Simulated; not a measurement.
Crystal: TiNi.

```
CELL_PARAMETERS angstrom
2.88370 0.00000 0.00000
0.00000 4.10620 0.00000
-0.64457 0.00000 4.62268
ATOMIC_POSITIONS crystal
Ni 0.03870 0.75000 0.17480
Ni 0.96130 0.25000 0.82520
Ti 0.58870 0.25000 0.28160
Ti 0.41130 0.75000 0.71840
```

Program: an electronic-structure code. Alike in all runs: task single point; level PBEsol; potentials or basis built-in PAW; cell as given; k mesh 8 × 6 × 5; cutoff (eV) 420; smearing fermi-dirac 0.05 eV.

Task: Order these runs on this cell by their pressure, lowest first.
A. spin collinear, ferromagnetic start; fixed moment (μB) 4.0
B. spin collinear, program default start; fixed moment (μB) 0.0
C. spin collinear, ferromagnetic start; fixed moment (μB) 6.0
D. spin collinear, ferromagnetic start; fixed moment (μB) 8.0
E. spin collinear, ferromagnetic start; fixed moment (μB) 5.0

Result: B (-5.9 GPa), A (-0.6 GPa), E (2.6 GPa), C (6.7 GPa), D (16.6 GPa).

Caveats: the total moment is fixed, so each spin has its own Fermi level; the PAW data sets come from PBE, with cores solved anew for the run's functional, which leaves a small shift of forces and pressure; the thresholds are loose for stress.

Cost: 5 timed runs behind this (PBEsol single point; inputs of 4 atoms) took 15 to 35 s of wall time each (median 26 s), on 2 threads of Intel Xeon at 2.5 GHz (Skylake/Cascade Lake). The hosts were shared, and the program was a development build.
